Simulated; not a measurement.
Mg2Ge: the effect of functional

Mg2Ge:

```xyz
3
Lattice="0.0000 3.2310 3.2310 3.2310 0.0000 3.2310 3.2310 3.2310 0.0000" Properties=species:S:1:pos:R:3 pbc="T T T"
Ge    0.0000    0.0000    0.0000
Mg    4.8464    4.8464    4.8464
Mg    1.6155    1.6155    1.6155
```

The cell isn't the ideal one: volume scaled by 1.04.

Alike in all runs:

| Quantity | Value |
| --- | --- |
| Program | unnamed code |
| Task | single point |
| Potentials or basis | all-electron LAPW, scalar-relativistic |
| Basis error allowed | 0.002 eV/atom |
| k mesh | 7 × 7 × 7 |
| Occupations | fermi-dirac, width 0.05 eV |
| Spin | no spin polarisation |

```tsv
functional	cutoff	gap on the mesh (eV)	pressure (GPa)
LDA	172 eV (chosen from the basis error)	0.30	-3.9
PBEsol	171 eV (chosen from the basis error)	?	?
r2SCAN	171 eV (chosen from the basis error)	0.61	-2.3
```

**Question.** What does the run with functional PBEsol give?

**Answer.** gap on the mesh 0.25 eV; pressure -2.2 GPa.

Caveats: an odd mesh through Γ misses points on the zone boundary, where band edges often lie.

Wall-clock times with 3 atoms in the input: LDA single point, 1.4 s; PBEsol single point, 1.6 s; r2SCAN single point, 1.9 s. They ran on 2 threads of Intel Xeon 6975P-C (Granite Rapids). This isn't a like-for-like benchmark. The hosts were shared with other jobs. The program was a development build.
